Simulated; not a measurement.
## Deforming VN

```xyz
2
Lattice="0.0000 2.0640 2.0640 2.0640 0.0000 2.0640 2.0640 2.0640 0.0000" Properties=species:S:1:pos:R:3 pbc="T T T"
V     0.0000    0.0000    0.0000
N     2.0640    2.0640    2.0640
```

Atom numbers follow the list: V1, N2.

The cell is COD entry 9008765, as deposited and not checked against the literature; nothing was relaxed.

These are results of an electronic-structure code, DFT, PBE, all-electron LAPW, scalar-relativistic, not measurements.

The runs use a Γ-centred 14×14×14 k mesh, Fermi–Dirac smearing of 0.08 eV, basis error target 1 meV/atom, spin-polarised from start moments V1 1.5 μB (the moments died away, and the run ended non-magnetic).

The unchanged cell is at -2.42 GPa.

In a metal, stresses and small energies carry noise from the k mesh.

x, y and z are the Cartesian axes of the cell as listed; fractional coordinates follow a strain, and an engineering shear is twice the off-diagonal strain component.

Q: With this change (xy engineering shear strain of -1 %), what becomes of the energy and stress?

A: Energy change under 1 meV/atom; stress change (xx, yy, zz, yz, xz, xy) 0.02, 0.02, -0.02, 0.00, 0.00, 1.15 GPa, compression positive.

With equal xy, yz and zx engineering shear strains of +1 %: energy change under 1 meV/atom; stress change (xx, yy, zz, yz, xz, xy) 0.02, 0.02, 0.02, -1.14, -1.14, -1.14 GPa, compression positive.

With atom 1 (V) moved by (0.0000, 0.0000, 0.0500) Å: energy change +3 meV/atom; stress change (xx, yy, zz, yz, xz, xy) 0.00, 0.00, 1.19, 0.00, 0.00, 0.00 GPa, compression positive; change of the force on V1 (0.000, 0.000, -0.243) eV/Å.

Q: With this change (equal xy, yz and zx engineering shear strains of -3 %), what becomes of the energy and stress?

A: Energy change +9 meV/atom; stress change (xx, yy, zz, yz, xz, xy) 0.16, 0.16, 0.16, 3.70, 3.70, 3.70 GPa, compression positive.

Q: With this change (equal xy, yz and zx engineering shear strains of -1 %), what becomes of the energy and stress?

A: Energy change under 1 meV/atom; stress change (xx, yy, zz, yz, xz, xy) 0.02, 0.02, 0.02, 1.16, 1.16, 1.16 GPa, compression positive.

With equal xy, yz and zx engineering shear strains of +2 %: energy change +4 meV/atom; stress change (xx, yy, zz, yz, xz, xy) 0.06, 0.06, 0.06, -2.30, -2.30, -2.30 GPa, compression positive.

Q: With this change (equal xy, yz and zx engineering shear strains of -2 %), what becomes of the energy and stress?

A: Energy change +4 meV/atom; stress change (xx, yy, zz, yz, xz, xy) 0.06, 0.06, 0.06, 2.39, 2.39, 2.39 GPa, compression positive.

With equal xy, yz and zx engineering shear strains of +3 %: energy change +8 meV/atom; stress change (xx, yy, zz, yz, xz, xy) 0.15, 0.15, 0.15, -3.47, -3.47, -3.47 GPa, compression positive.

Q: What force constant does this one finite step give for V1 along its displacement (all its periodic images move with it)?

A: k = −ΔF·u/|u|² = 4.86 eV/Å², so the force pulls the atom back.

Timing: 9 timed runs behind this (inputs of 2 atoms) took 33 s to 2.9 min of wall time each (median 2 min), on one thread of Arm Neoverse V1 or Intel Xeon Platinum 8488C (Sapphire Rapids), where recorded. Some hosts were shared, and the program was a development build.
